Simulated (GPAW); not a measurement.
AlCo3:

```
CELL_PARAMETERS angstrom
3.57495 0.00000 0.00000
0.00000 3.57495 0.00000
0.00000 0.00000 3.57495
ATOMIC_POSITIONS crystal
Co 0.00000 0.50000 0.50000
Co 0.50000 0.00000 0.50000
Co 0.50000 0.50000 0.00000
Al 0.00000 0.00000 0.00000
```

The cell comes from a database or a generator and needn't be the stable form of this composition.

```yaml
Program: GPAW 26.7.0
Task: relaxation of cell and atoms
Functional: PBEsol
Dispersion: D3
Potentials_or_basis: PAW data sets generated in the run's folder for this functional
Cutoff: 600 eV
Basis: pw
k_mesh: 6 × 6 × 6
Occupations: fermi-dirac, width 0.05 eV
Spin: collinear spin, ferromagnetic start
Starting_moments: "[2.0, 2.0, 2.0, 0.0] μB"
```

At the start: pressure -12.3 GPa; volume 11.42 Å³/atom.

Task: How do energy, volume and symmetry change on relaxing?

Result: Over 4 steps the energy falls by 24.3 meV/atom and the volume is 10.71 Å³/atom (-6.2 %); space group Pm-3m (No. 221, to 0.05 Å); moment 3.65 μB per cell.

The path:
| step | energy change (eV) | largest force (eV/Å) | pressure (GPa) | volume (Å³) |
| --- | --- | --- | --- | --- |
| 1 | 0.0000 | 0.0000 | -12.35 | 45.69 |
| 2 | -0.0278 | 0.0000 | -10.78 | 45.26 |
| 3 | -0.0946 | 0.0000 | 1.13 | 42.61 |
| 4 | -0.0970 | 0.0000 | -0.06 | 42.85 |

Final structure:
```
Co Al
1.0
     3.49920    0.00000    0.00000
     0.00000    3.49920    0.00000
     0.00000    0.00000    3.49920
Co Al
3 1
Direct
  0.00000 0.50000 0.50000
  0.50000 0.00000 0.50000
  0.50000 0.50000 0.00000
  0.00000 0.00000 0.00000
```

Caveat: each step starts from the last one's moments, so a moment once lost doesn't come back; the real-space grid changes only in steps as the cell moves; pairwise dispersion overbinds metals, which lowers pressure and volume.

Time and hardware: the PBEsol+D3 cell relaxation behind this (4 atoms in its input) took 2.9 min on one thread of Arm Neoverse V1. The host was shared with other jobs, which can slow a run.
